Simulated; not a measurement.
NaSn₂P₃O₁₂ — 23Na nuclear quadrupole resonance

Cell: a computed structure from the Materials Project (it need not be an observed phase).

Space group R-3c:H (No. 167); a = 8.7552, c = 22.5506 Å, γ = 120.00°.

| site | Wyckoff | site symmetry | x | y | z |
| --- | --- | --- | --- | --- | --- |
| Na | 6b | -3. | 0.0000 | 0.0000 | 0.0000 |
| Sn | 12c | 3. | 0.0000 | 0.0000 | 0.6458 |
| P | 18e | .2 | 0.0405 | 0.3738 | 0.9167 |
| O13 | 36f | 1 | 0.3551 | 0.5001 | 0.0811 |
| O25 | 36f | 1 | 0.9804 | 0.7929 | 0.8069 |

One atom of each set is listed; the run and its k-mesh use a cell of 36 atoms with edges of 9.06, 9.06, 9.06 Å.

Level of theory: DFT, PBE, plane waves and PAW, scalar-relativistic, 420 eV cutoff, Γ-centred 3×3×3 k-points, Fermi–Dirac smearing 0.02 eV.

23Na: I = 3/2, Q = 104.0 mb (year-2017 value). Static lattice, zero field.

**Question.** Predict the zero-field 23Na lines of each site.

**Answer.** For I = 3/2 there is one line, ν = (|C_Q|/2)(1 + η²/3)^½.

```csv
site,atoms,V_zz (10²¹ V/m²),C_Q (MHz),η,line frequencies (MHz)
Na,2,-0.88,-2.21,0.00,1.11
```

An axis of threefold or higher order runs through Na, so V_zz lies along it and η is zero.

Hardware: 1 thread of Intel Xeon 6975P-C (Granite Rapids) (x86_64; 32 cores open to the job, memory cap 2.5 GiB, no GPU), a shared host with a load of 0.3 a core. Wall time 32 s, CPU time 32 s, peak memory 1.2 GiB.
